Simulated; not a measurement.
**InPd3: one input, then a changed one**

Structure from Materials Project entry mp-1007664 (possibly hypothetical), not relaxed further.

First run: DFT, r2SCAN, PAW with the program's default frozen-core files, scalar-relativistic.

Command: `dft run input.yaml --threads 1 --pin off --max-ram 4096MiB --backend cpu --events-out ev --progress --plain --runs-dir out` The run took about 120 s on 1 thread of a shared machine.

```yaml
crystal:
  lattice:
    - [-2.0661539724, 2.0661539724, 3.7594988238]
    - [2.0661539724, -2.0661539724, 3.7594988238]
    - [2.0661539724, 2.0661539724, -3.7594988238]
  atoms:
    - { symbol: In, position: [0.0, 0.0, 0.0] }
    - { symbol: Pd, position: [0.75, 0.25, 0.5] }
    - { symbol: Pd, position: [0.25, 0.75, 0.5] }
    - { symbol: Pd, position: [0.5, 0.5, 0.0] }
kpoints:
  mp_grid: { grid: [12, 12, 12] }
  band_path:
    path:
      - [0.0, 0.0, 0.0]
      - [0.0, 0.0, 0.5]
      - [0.25, 0.25, 0.25]
      - [0.0, 0.5, 0.0]
      - [0.0, 0.0, 0.0]
      - [0.5, 0.5, -0.5]
      - [0.3255101733, 0.6744898267, -0.3255101733]
      - [-0.3255101733, 0.3255101733, 0.3255101733]
      - [0.0, 0.0, 0.0]
    npoints: 8
scf:
  occupations: { method: fermi_dirac, width: 0.05 }
hamiltonian:
  xc: r2scan
  pseudopotentials: { kind: paw }
output:
  forces: true
  stress: true
  eigenvalues: true
  efg: { contact_densities: true }
  populations: true
  bader: true
  dos: { projected: true, de: 0.2, e_range: [-14, 8] }
  write_density: true
  write_potential: true
  elf: true
  volumetric_format: npy
```

Result: converged; pressure -0.60 GPa; 8 SCF iterations.

Spin polarisation is left out, and whether a magnetic state lies lower isn't shown here.

No spin–orbit coupling, which matters for the heavy atoms here.

A second input differs as follows:

```diff
@@ -25,4 +25,5 @@
 scf:
   occupations: { method: fermi_dirac, width: 0.05 }
+  max_iter: 3
 hamiltonian:
   xc: r2scan
@@ -34,9 +35,3 @@
   efg: { contact_densities: true }
   populations: true
-  bader: true
-  dos: { projected: true, de: 0.2, e_range: [-14, 8] }
-  write_density: true
-  write_potential: true
-  elf: true
-  volumetric_format: npy
```

Problem. What is wrong with it, and what does the program do?

Solution. The fault is too few SCF iterations. The run did not converge (3 SCF iterations). The log ends:
```
Functional: x = r2scan, c = r2scan; τ floored in thin density (d = 2e-4 eV/Å³)
SCF iter   1: F=—  HF=-26571.049747 eV  |F-HF|=—  |Δ(HF+E_count)|=         —  Δρ=1.63e-2  dr2=1.34e-1  dr2_τ=2.46e-2  ethr=1.77e-3  ⟨swp⟩=4.8  Hψ=62221  notcnv=0
preconditioner: auto → Kerker (q_TF=auto, 2.748 Å⁻¹)  [metal: Δε(μ)=0.013 eV  Ē_g=12.109 eV  σ=0.050 eV  W_gap=0.06  n_scr=22 (ndim 8)  ℏωp=30.4 eV  f_vac=0.000  D(μ)=1.22/eV (n_scr^D=10)]
SCF iter   2: F=—  HF=-26571.062470 eV  |F-HF|=—  |Δ(HF+E_count)|=   1.27e-2  Δρ=7.42e-3  dr2=1.42e-2  dr2_τ=2.63e-3  ethr=1.99e-4  ⟨swp⟩=5.1  Hψ=41757  notcnv=0
SCF iter   3: F=—  HF=-26571.062580 eV  |F-HF|=—  |Δ(HF+E_count)|=   1.10e-4  Δρ=3.05e-3  dr2=5.44e-3  dr2_τ=2.67e-4  ethr=2.12e-5  ⟨swp⟩=4.1  Hψ=36751  notcnv=0
Error: did not converge after 3 iterations: dr2 = 5.44e-3 (threshold 1.00e-7), under the density mixer `msr1`, which `scf.mixing.algorithm: auto` chose by the deck's other keys (type `scf.mixing.algorithm: msr1` to keep it); raise `scf.max_iter`, which need not help a stalled SCF, or adjust the mixing (`scf.mixing`) or, under a smearing, its width (`scf.occupations.width`, in either direction: another width is another result); this SCF holds its density and magnetisation to the symmetry operations that it keeps, and cannot end on a state that breaks one of them: if the state sought breaks one, re-run with `crystal.symmetry.detect: false`, without `crystal.symmetry.time_reversal: true`, on a non-collinear deck whose state breaks time reversal, with `crystal.symmetry.time_reversal: false` beside it (there exact exchange or a DFT+U term alone can polarise the run; a magnetic state wants starting moments), where the deck allows it (that run may end on another state, and need not converge either); this run sums exchange and correlation on more points than the dense box has (`basis.xc_grid`), where a deck that converges on the dense box may not converge: try another level (where the key is left out runs that use forces, runs that use the stress, dielectric runs by a finite field, finite-displacement phonons, runs of phonons.displacement_patterns under a GGA or a meta-GGA, phonons by method: dfpt, dielectric runs by the response, runs on support functions, runs on PAW files under a meta-GGA or a hybrid on one, runs at kind: all_electron or under a hybrid on a GGA, runs under a text's formulas of a gradient, and runs on PAW files that evaluate rPW86 or Becke's exchange or LYP's correlation can take a finer level, which can go by the root key accuracy; a number is taken as typed), or, where it is served, `1`, the dense box, on which forces and the stress change with where the atoms sit on the grid; a lower level also moves a field's Born charges, by the response (dielectric, § Limitations, in the input reference) or by a finite field; under a meta-GGA, try another mixer (`scf.mixing.algorithm: anderson` or `broyden`); mind that the stability of the state on which such a run converges can go unchecked at the default of `scf.lower_state_search`; see `basis.xc_grid`, Limitations — the other mixer that `auto` picks from is left to try (`scf.mixing.algorithm: broyden`); it can need more iterations, either can converge an SCF that the other leaves open, and the two can end on different states; the input reference at `scf.mixing.algorithm` says more, and from which start to try it
```
